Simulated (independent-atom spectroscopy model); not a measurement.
## Electron backscattering and penetration of NaInO₂

Material: NaInO₂, density 5.696 g/cm³ (from a DFT-relaxed cell). Monte Carlo simulation with 6000 electron tracks, free-atom Dirac elastic cross sections and the Joy-Luo stopping power; no straggling, secondaries or channelling.

Input settings:

```yaml
task: "sem"
elements: ["Na", "In", "O"]
counts: [1, 1, 2]
density: 5.696   # g/cm^3
beam_energy: [3, 10, 25]   # keV
tilt: 60   # deg
```

Beam tilt 60° from the normal.

```
beam (keV)  backscatter coefficient  mean exit energy / beam energy  depth holding 99 % of tracks (nm)  median deposition depth (nm)  radius holding 90 % of exits (nm)
         3                     0.47                            0.73                                 69                            16                                 45
        10                     0.50                            0.76                                460                           120                                290
        25                     0.52                            0.79                               2100                           560                               1300
```

Run: 0.91 s of CPU time on 1 thread of Intel(R) Xeon(R) Processor @ 2.60GHz (shared host), peak memory 0.87 GiB.
